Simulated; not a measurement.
# BaAu₂ under strain

Level of theory: DFT PBEsol, scalar-relativistic, plane waves, PAW. Settings: 420 eV cutoff, 12×12×12 k-mesh, Gaussian smearing of 0.10 eV, no spin polarisation.

Starting point, cell and atoms relaxed:

```
Ba Au
1.0
     4.78378    0.00000    0.00000
    -2.39189    4.14288    0.00000
     0.00000    0.00000    4.10890
Ba Au
1 2
Cartesian
  0.0000 0.0000 0.0000
  0.0000 2.7619 2.0544
  2.3919 1.3810 2.0544
```

Deformation: biaxial strain in the a-b plane, with the length and tilt of c and the atoms relaxed, all within the symmetry that the strain leaves. Energies are extrapolated to zero smearing.

Spin–orbit coupling is left out, which can shift energies with elements as heavy as these.

```csv
strain (%),ΔE (meV/atom),a (Å),b (Å),c (Å)
-6.0,95.5,4.497,4.497,4.479
-4.0,40.8,4.592,4.592,4.352
-2.0,9.6,4.688,4.688,4.219
+0.0,0.0,4.784,4.784,4.109
+2.0,9.4,4.879,4.879,4.004
+4.0,32.0,4.975,4.975,3.871
+6.0,66.6,5.071,5.071,3.784
```

Q: What stiffness (1/V) d²E/dε² at zero strain does a cubic fit over all points give?

A: A cubic fit gives (1/V) d²E/dε² = 265 GPa at zero strain (twice the biaxial modulus).

Q: How does the free axis c answer a small strain?

A: Between the innermost points its strain is -1.30 times the applied one.

Wall-clock times with 3 atoms in the input, where recorded: PBEsol single point, 16 s; PBEsol cell relaxation (6 runs), 63 to 87 s each. They ran on one thread of Arm Neoverse V2. This isn't a like-for-like benchmark. The hosts were shared with other jobs. The program was a development build.
